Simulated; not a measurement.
A first try at a relaxation of cell and ions of ZrSe₃, space group P2_1/m, using the program through its Python package.

The script, `vcrelax_zrse3.py`:
```python
"""Cell relaxation of ZrSe3."""

from pathlib import Path
import warnings

import dft as az
from ase import Atoms
from ase.data import atomic_numbers
from ase.neighborlist import neighbor_list
import numpy as np
import spglib

def edges_and_angles(cell):
    cell = np.asarray(cell)
    a, b, c = np.linalg.norm(cell, axis=1)
    cosines = cell[1] @ cell[2] / (b * c), cell[0] @ cell[2] / (a * c), cell[0] @ cell[1] / (a * b)
    return (a, b, c, *np.degrees(np.arccos(cosines)))

warnings.simplefilter("ignore", az.DeckWarning)

cell = (
    az.Lattice.of([5.4109, 0.0, 0.0], [0.0, 3.7488, 0.0], [-1.229421, 0.0, 9.363635])
    .atom("Zr", [0.285, 0.25, 0.656])
    .atom("Zr", [0.715, 0.75, 0.344])
    .atom("Se", [0.762, 0.25, 0.554])
    .atom("Se", [0.238, 0.75, 0.446])
    .atom("Se", [0.456, 0.25, 0.174])
    .atom("Se", [0.544, 0.75, 0.826])
    .atom("Se", [0.888, 0.25, 0.169])
    .atom("Se", [0.112, 0.75, 0.831])
)

# a pressure is positive in compression
calculation = (
    cell.calculation()
    .basis(550)
    .occupations("fixed")
    .functional("PBEsol")
    .kpoints(4, 5, 2)
    .relax(force_tolerance=0.03, pressure=100 * az.kbar, stress_tolerance=0.05)
    .band_table()
    .potential_components()
)
steps = []


def collect(event):
    if event["event"] == "relax_step":
        steps.append(event["data"])


out = calculation.session().plan().execute(on_event=collect)
data = out.report
print("step   energy (eV)     max comp. (eV/A)   P (GPa)  SCF")
for s in steps:
    print(f"{s['step']:4d} {s['lagrangian_ev']:15.5f} {s['allowed_force_max_ev_ang']:12.4f} {s['pressure_gpa']:10.3f} {s['n_scf']:5d}")

first, last = steps[0], steps[-1]
symbols = [site.symbol for site in out.lattice.sites]
print(f"energy gained {first['lagrangian_ev'] - last['lagrangian_ev']:.4f} eV in {len(steps) - 1} steps")
for label, vectors in (("before", first["cell_ang"]), ("after", out.lattice.cell_ang)):
    print(label, "a b c (A) {:.4f} {:.4f} {:.4f}  angles {:.2f} {:.2f} {:.2f}".format(*edges_and_angles(vectors)), f" V = {abs(np.linalg.det(vectors)):.3f} A^3")
print("final stress xx yy zz (GPa, compression positive):", np.round(np.diag(data["stress_gpa"]), 3) + 0.0)

final = Atoms(symbols, positions=last["positions_ang"], cell=out.lattice.cell_ang, pbc=True)
i, j, d = neighbor_list("ijd", final, 4.5)
print("neighbours within 1.1 times the shortest distance of each atom (A)")
for atom in range(len(final)):
    near = [m for m in np.argsort(d) if i[m] == atom]
    shell = [m for m in near if d[m] < 1.1 * d[near[0]]]
    print(f"{symbols[atom]}{atom} ({len(shell)}):", ", ".join(f"{symbols[j[m]]} {d[m]:.3f}" for m in shell))

fractions = [site.position_frac for site in out.lattice.sites]
numbers = [atomic_numbers[s] for s in symbols]
for tolerance in (1e-3, 1e-2, 1e-1):
    print(f"space group at {tolerance} A:", spglib.get_spacegroup((out.lattice.cell_ang, fractions, numbers), symprec=tolerance))

print("atom   start x y z (A)              end x y z (A)")
for symbol, a, b in zip(symbols, first["positions_ang"], last["positions_ang"]):
    print(f"{symbol:3s}", " ".join(f"{v:8.4f}" for v in a), "  ", " ".join(f"{v:8.4f}" for v in b))

change = np.array(last["positions_ang"]) @ np.linalg.inv(last["cell_ang"]) - np.array(first["positions_ang"]) @ np.linalg.inv(first["cell_ang"])
moved = np.linalg.norm(change @ np.array(last["cell_ang"]), axis=1)
print("displacement within the cell, strain taken out (A):", " ".join(f"{s}:{d:.3f}" for s, d in zip(symbols, moved)))

energy = data["free_energy_ev"]
print("ZrSe3: {:.6f} eV = {:.6f} Ry = {:.6f} Ha".format(energy, energy / 13.605693, energy / 27.211386))
print("Fermi level {:.4f} eV, {} k-points, {} symmetry operations".format(data["fermi_energy_ev"], data["n_kpoints"], data["n_symmetry_ops"]))

# band edges over the mesh points; the true edges can lie between them
levels = np.array(data["eigenvalues_ev"])
filled = round(data["n_electrons"] / 2)
top, bottom = levels[:, filled - 1], levels[:, filled]
print("top of band", filled, "at k =", data["kpoints_frac"][top.argmax()], f"{top.max():.4f} eV")
print("bottom of band", filled + 1, "at k =", data["kpoints_frac"][bottom.argmin()], f"{bottom.min():.4f} eV")
print(f"gap by band count {bottom.min() - top.max():.3f} eV, least direct gap {(bottom - top).min():.3f} eV")

folder = Path(out.write_results("parts"))
text = (folder / "v_comp_z.tsv").read_text().splitlines()
rows = np.array([line.split() for line in text if not line.startswith("#")], dtype=float)
print(text[0])
print(np.array2string(rows[:: max(len(rows) // 12, 1)], precision=3, suppress_small=True))
```

```console
$ python vcrelax_zrse3.py
RunWarning: iter 1: σ=0 fill of 60 bands saw a band overlap (occupied 11.8523 eV > unoccupied 11.6898 eV) — on an unconverged iterate often a transient of an unconverged empty band; one that stands [...]
RunWarning: the bands overlap at the fill by count (60 filled at each k-point of a channel): the highest filled level, 12.920475 eV at k-index 0, stands 0.7371 eV over the lowest empty one, 12.183370 [...]
step   energy (eV)     max comp. (eV/A)   P (GPa)  SCF
   1    -40811.17570       0.2275     -0.351     8
   2    -40810.50403       0.7105     12.109     8
   3    -40810.44538       0.4147     10.494     7
   4    -40810.34771       0.4222     10.832     7
   5    -40810.34779       0.4135      9.982     7
   6    -40810.45531       0.0682     10.220    11
   7    -40810.46129       0.0268      9.966     5
   8    -40810.45643       0.0034     10.007     5
   9    -40810.45578       0.0035     10.008     5
energy gained -0.7199 eV in 8 steps
before a b c (A) 5.4109 3.7488 9.4440  angles 90.00 97.48 90.00  V = 189.936 A^3
after a b c (A) 5.1607 3.5933 8.5980  angles 90.00 98.19 90.00  V = 157.814 A^3
final stress xx yy zz (GPa, compression positive): [10.004 10.002 10.018]
neighbours within 1.1 times the shortest distance of each atom (A)
Zr0 (8): Se 2.635, Se 2.635, Se 2.681, Se 2.681, Se 2.682, Se 2.682, Se 2.725, Se 2.744
Zr1 (8): Se 2.635, Se 2.635, Se 2.681, Se 2.681, Se 2.682, Se 2.682, Se 2.725, Se 2.744
Se2 (4): Zr 2.682, Zr 2.682, Zr 2.725, Zr 2.744
Se3 (4): Zr 2.682, Zr 2.682, Zr 2.725, Zr 2.744
Se4 (3): Se 2.441, Zr 2.635, Zr 2.635
Se5 (3): Se 2.441, Zr 2.635, Zr 2.635
Se6 (3): Se 2.441, Zr 2.681, Zr 2.681
Se7 (3): Se 2.441, Zr 2.681, Zr 2.681
space group at 0.001 A: P2_1/m (11)
space group at 0.01 A: P2_1/m (11)
space group at 0.1 A: P2_1/m (11)
atom   start x y z (A)              end x y z (A)
Zr    0.7356   0.9372   6.1425      0.6868   0.8983   5.7010
Zr    3.4459   2.8116   3.2211      3.2746   2.6950   2.7975
Se    3.4420   0.9372   5.1875      3.2744   0.8983   4.7889
Se    0.7395   2.8116   4.1762      0.6870   2.6950   3.7096
Se    2.2535   0.9372   1.6293      1.9957   0.8983   1.3544
Se    1.9280   2.8116   7.7344      1.9656   2.6950   7.1441
Se    4.5971   0.9372   1.5825      4.4300   0.8983   1.1767
Se   -0.4156   2.8116   7.7812     -0.4687   2.6950   7.3218
displacement within the cell, strain taken out (A): Zr:0.120 Zr:0.120 Se:0.084 Se:0.084 Se:0.191 Se:0.191 Se:0.253 Se:0.253
ZrSe3: -40810.455779 eV = -2999.513202 Ry = -1499.756601 Ha
Fermi level 12.9205 eV, 18 k-points, 4 symmetry operations
top of band 60 at k = [0.0, 0.0, 0.0] 12.9205 eV
bottom of band 61 at k = [-0.5, 0.4, -0.5] 12.1834 eV
gap by band count -0.737 eV, least direct gap 0.143 eV
# z_ang	v_loc[eV]	v_h[eV]	v_xc[eV]
[[  0.     54.858 -39.682  -8.179]
 [  0.717  22.237 -12.836 -10.399]
 [  1.433 -13.697  20.675 -12.268]
 [  2.15    9.451  -1.918 -11.098]
 [  2.866   7.334  -3.373 -11.356]
 [  3.583  -3.753  11.363 -11.54 ]
 [  4.299  -3.845  12.117 -11.381]
 [  5.016  -3.753  11.363 -11.54 ]
 [  5.732   7.334  -3.373 -11.356]
 [  6.449   9.451  -1.918 -11.098]
 [  7.165 -13.697  20.675 -12.268]
 [  7.882  22.237 -12.836 -10.399]]
```
(Warnings from the package without file and line, shortened, repeats left out.)

The script ran to its end, but the result can't be trusted. Why?

The fault: fixed occupations, though the bands overlap at this level of theory. The change:

```diff
--- before
+++ after
@@ -36,3 +36,3 @@
     .basis(550)
-    .occupations("fixed")
+    .occupations("fermi_dirac", width=0.05)
     .functional("PBEsol")
```

After the fix:

Running `python vcrelax_zrse3.py` prints:
```text
step   energy (eV)     max comp. (eV/A)   P (GPa)  SCF
   1    -40811.17626       0.2382     -0.352     8
   2    -40810.54272       0.8952     11.987     8
   3    -40810.52764       0.7770     10.824     9
   4    -40810.40577       0.3609     10.922     8
   5    -40810.58908       0.1940      9.605     8
   6    -40810.48170       0.1731     10.394     9
   7    -40810.52620       0.0882      9.654     7
   8    -40810.52959       0.1449     10.095     7
   9    -40810.52769       0.0191     10.004     6
  10    -40810.53126       0.0110      9.985     7
  11    -40810.53055       0.0111      9.986     5
energy gained -0.6457 eV in 10 steps
before a b c (A) 5.4109 3.7488 9.4440  angles 90.00 97.48 90.00  V = 189.936 A^3
after a b c (A) 5.1654 3.4998 8.6684  angles 90.00 98.44 90.00  V = 155.008 A^3
final stress xx yy zz (GPa, compression positive): [9.971 9.996 9.99 ]
neighbours within 1.1 times the shortest distance of each atom (A)
Zr0 (8): Se 2.634, Se 2.634, Se 2.665, Se 2.665, Se 2.701, Se 2.701, Se 2.751, Se 2.751
Zr1 (8): Se 2.634, Se 2.634, Se 2.665, Se 2.665, Se 2.701, Se 2.701, Se 2.751, Se 2.751
Se2 (4): Zr 2.701, Zr 2.701, Zr 2.751, Zr 2.751
Se3 (4): Zr 2.701, Zr 2.701, Zr 2.751, Zr 2.751
Se4 (4): Se 2.579, Se 2.590, Zr 2.634, Zr 2.634
Se5 (4): Se 2.579, Se 2.590, Zr 2.634, Zr 2.634
Se6 (4): Se 2.579, Se 2.590, Zr 2.665, Zr 2.665
Se7 (4): Se 2.579, Se 2.590, Zr 2.665, Zr 2.665
space group at 0.001 A: P2_1/m (11)
space group at 0.01 A: P2_1/m (11)
space group at 0.1 A: P2_1/m (11)
atom   start x y z (A)              end x y z (A)
Zr    0.7356   0.9372   6.1425      0.6854   0.8749   5.7861
Zr    3.4459   2.8116   3.2211      3.2557   2.6248   2.7662
Se    3.4420   0.9372   5.1875      3.2626   0.8749   4.8231
Se    0.7395   2.8116   4.1762      0.6785   2.6248   3.7292
Se    2.2535   0.9372   1.6293      1.9347   0.8749   1.3058
Se    1.9280   2.8116   7.7344      2.0063   2.6248   7.2464
Se    4.5971   0.9372   1.5825      4.5113   0.8749   1.1971
Se   -0.4156   2.8116   7.7812     -0.5703   2.6248   7.3551
displacement within the cell, strain taken out (A): Zr:0.166 Zr:0.166 Se:0.091 Se:0.091 Se:0.271 Se:0.271 Se:0.262 Se:0.262
ZrSe3: -40810.530553 eV = -2999.518698 Ry = -1499.759349 Ha
Fermi level 12.5516 eV, 18 k-points, 4 symmetry operations
top of band 60 at k = [0.0, 0.0, 0.0] 13.3563 eV
bottom of band 61 at k = [-0.5, 0.4, -0.5] 12.1860 eV
gap by band count -1.170 eV, least direct gap 0.079 eV
# z_ang	v_loc[eV]	v_h[eV]	v_xc[eV]
[[  0.     51.54  -35.942  -8.268]
 [  0.722  17.749  -8.275 -10.603]
 [  1.445 -17.218  24.293 -12.507]
 [  2.167   9.503  -1.981 -11.281]
 [  2.889  10.029  -6.04  -11.441]
 [  3.612   1.229   6.799 -11.483]
 [  4.334   1.791   6.601 -11.364]
 [  5.057   1.229   6.799 -11.483]
 [  5.779  10.029  -6.04  -11.441]
 [  6.501   9.503  -1.981 -11.281]
 [  7.224 -17.218  24.293 -12.507]
 [  7.946  17.749  -8.275 -10.603]]
```

What to keep in mind:
- Total energies depend on the potentials; only differences at equal settings carry meaning. A total without «per atom» is that of the cell as typed.
- The run is spin-unpolarised.
- The computed bands are complete only to about 4.9 eV above the Fermi level.
- Part of the cell is held or a pressure is applied, so the end point needn't be the zero-pressure lattice.
- At a fixed pressure a relaxation lowers the enthalpy F + PV, while F alone can rise.
- The mesh is modest for a metal, so energies can be off by several to tens of meV an atom and pressures by half a GPa or more; differences at equal mesh fare better.
- Only differences from the Fermi energy are physical; the zero of the scale is a convention.
- Energies along a relaxation are free energies. Rows at an unchanged volume are solved on a plane-wave basis chosen afresh for that cell, so the energy jumps there and such rows are no steps of the walk.
- A gap by band count of zero or less means overlapping bands, a metal.
- The structure is layered, and without a dispersion term the spacing of the layers is poorly determined.
- Symmetry holds the cell in this phase, whether or not it is the stable one at this pressure.
- The structure is a deposited one; some such entries were measured under pressure or heat, so a shift against it needn't be the functional's error alone.
- Gaps and levels are Kohn-Sham values on a finite set of k-points, without spin-orbit coupling.
- Finished in 5.2 min on 1 thread of Arm Neoverse V1, on a shared host, peak memory 0.79 GiB.
